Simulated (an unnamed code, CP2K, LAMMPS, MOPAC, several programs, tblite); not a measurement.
## CsI (Fm-3m) from semi-empirical methods to plane-wave DFT

An 8-atom cell of CsI (Fm-3m) from a materials database, relaxed with r2SCAN in the unnamed code, was computed with several methods. Space group Fm-3m (No. 225), cubic; a = 7.786 Å in the conventional setting, 58.99 Å³ an atom. Cs has 6 I at 3.89 Å; I has 6 Cs at 3.89 Å. No spin polarisation and no zero-point or thermal motion.

```
Cs I
1.0
    11.01143    0.00000    0.00000
     0.00000    5.50490    0.00000
     0.00000    0.00000    7.78588
Cs I
4 4
Direct
  0.12504 0.25000 0.24999
  0.62504 0.25000 0.25001
  0.87496 0.75000 0.75001
  0.37496 0.75000 0.74999
  0.12496 0.25000 0.74999
  0.62496 0.25000 0.75001
  0.87504 0.75000 0.25001
  0.37504 0.75000 0.24999
```

Gaps and times are for a single point on this cell; volume and bulk modulus come from each method's own relaxation or energy curve at fixed shape. Times are rough, from shared hosts (Arm Neoverse V2), and each method has its own mesh and cell size. GFN1-xTB (tblite): levels, charges or heat of formation failed a check of plausibility, so no values are given. A star marks a curve whose lowest point is an end point. PM6 (MOPAC), PM7 (MOPAC), GFN1-xTB (tblite), GFN2-xTB (tblite) treat a cluster of cells at its zone centre, which samples few k points: where these miss a band edge, the gap comes out too large for that reason alone. Gaps from k meshes are read at a limited set of points (mesh, symmetry points, PBE's band edges), so each method's own least gap may be somewhat smaller. Force fields have no electrons; where one was fitted to this phase, its volume and modulus reflect the fit. xTB and the PM methods were fitted mostly to molecules, and can miss a solid's gap by electronvolts. Minimal bases can be far off for gaps. d marks a direct gap, i an indirect one (no mark: not told apart), a dash a value that wasn't computed or didn't pass its checks.

```tsv
method	kind	gap (eV)	own volume (Å³/atom)	bulk modulus (GPa)	atoms computed	processor time
ffield.eim (LAMMPS)	force field	–	–	–	8	–
PM7 (MOPAC)	semi-empirical	9.70	–	–	16	–
PM6 (MOPAC)	semi-empirical	9.31	–	–	16	–
GFN1-xTB (tblite)	tight binding	–	–	–	16	–
GFN2-xTB (tblite)	tight binding	7.96	–	–	16	–
light PBE (260 eV, its own mesh)	light plane-wave	3.91 d	–	–	8	7.5 s
PBE/SZV (CP2K)	small basis	3.18 d	64.42*	–	8	–
PBE/DZVP (CP2K)	small basis	3.89 d	60.81	9	8	–
PBE	semilocal	3.93 d	60.60	8	8	48 s
r2SCAN	semilocal	4.48 d	58.99	10	8	110 s
```

Against r2SCAN (4.48 eV) the nearest gap at the points sampled is that of PBE (-0.55 eV) and the farthest that of PM7 (MOPAC) (+5.22 eV). r2SCAN is only a yardstick of convenience: semilocal gaps usually lie below measured ones, which GLLB-SC and hybrids aim to mend.

Volumes against r2SCAN's: PBE/DZVP (CP2K) +3.1 %, PBE +2.7 %.

Runs without a result: GLLB-SC (GPAW) (single point).

Spin-orbit coupling is left out, which matters wherever the heavy atoms make up the band edges.
